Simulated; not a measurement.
The system is Co.

```
CELL_PARAMETERS angstrom
2.47056 0.00000 0.00000
-1.23528 2.13957 0.00000
0.00000 0.00000 8.08823
ATOMIC_POSITIONS crystal
Co 0.66667 0.33333 0.75000
Co 0.00000 0.00000 0.50000
Co 0.33333 0.66667 0.25000
Co 0.00000 0.00000 0.00000
```

Base run:

- Program: an electronic-structure code
- Functional: PBEsol
- Potentials or basis: built-in PAW
- Cutoff: 420 eV (not typed: the program's choice for these potentials)
- k mesh: 10 × 10 × 3
- Occupations: fermi-dirac, width 0.05 eV
- Spin: collinear spin, ferromagnetic start
- Starting moments: [1.5, 1.5, 1.5, 1.5] μB
- Fixed moment: 6 μB

Its results: pressure -8.1 GPa; site moments Co +1.58, +1.55 μB.

**Question.** The run is repeated on the same cell with these changes: fixed moment from 6 μB to 12 μB; moments at the start from [1.5, 1.5, 1.5, 1.5] to [3.0, 3.0, 3.0, 3.0]. What comes out?

**Answer.** Pressure 40.0 GPa; site moments Co +2.80, +2.78 μB.

Caveats: the total moment is fixed, so each spin has its own Fermi level; the PAW data sets come from PBE, with cores solved anew for the run's functional, which leaves a small shift of forces and pressure; the thresholds are loose for stress; the pressure on the cell as given is tens of GPa (some runs).

Run times: of two timed runs behind this (PBEsol single point; inputs of 4 atoms), the shorter took 6.4 s of wall time and the longer 7 s, on 2 threads of Arm Neoverse N1. Launch command: `dft run input.yaml --threads 2 --pin off --max-ram 5632MiB --backend cpu --events-out ev --progress --plain --runs-dir out`. The hosts were shared with other jobs. The program was a development build.
